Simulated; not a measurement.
# YSe: frozen-core PAW against all-electron methods

```xyz
2
Lattice="0.0000 2.8750 2.8750 2.8750 0.0000 2.8750 2.8750 2.8750 0.0000" Properties=species:S:1:pos:R:3 pbc="T T T"
Y     0.0000    0.0000    0.0000
Se    2.8750    2.8750    2.8750
```

Atom numbers follow the list: Y1, Se2.

The cell is COD entry 1527462, as deposited and not checked against the literature; nothing was relaxed.

Spin polarisation is left out, and whether a magnetic state lies lower isn't shown here.

Methods: DFT, PBE, PAW with the program's default frozen-core files, scalar-relativistic; DFT, PBE, all-electron PAW with datasets made for the crystal, scalar-relativistic; DFT, PBE, all-electron LAPW, scalar-relativistic.

For PAW: a Γ-centred 7×7×7 k mesh, Fermi–Dirac smearing of 0.03 eV, cutoff 420 eV, no spin polarisation. The crystal-made all-electron datasets (AE datasets) take a cutoff of 220 eV at this cell. LAPW targets a basis error of 0.25 meV/atom. The runs share mesh, smearing and spin set-up. Plane-wave (PAW) pressures include the program's estimate of the Pulay term.

Stress and pressure are positive in compression.

Levels count from the Fermi level.

| quantity | PAW | AE datasets | LAPW |
| --- | --- | --- | --- |
| pressure (GPa) | 0.89 | 0.89 | 0.89 |
| highest filled level at Γ (eV) | -0.322 | -0.322 | -0.322 |
| highest filled level at K (eV) | -0.649 | -0.649 | -0.649 |
| lowest empty level at K (eV) | 2.440 | 2.441 | 2.441 |
| highest filled level at U (eV) | -0.649 | -0.649 | -0.649 |
| lowest empty level at U (eV) | 2.440 | 2.441 | 2.441 |

Timing: 3 timed runs behind this (inputs of 2 atoms) needed 11 to 14 s of wall time each, on one thread (processor not recorded). The program was a development build.
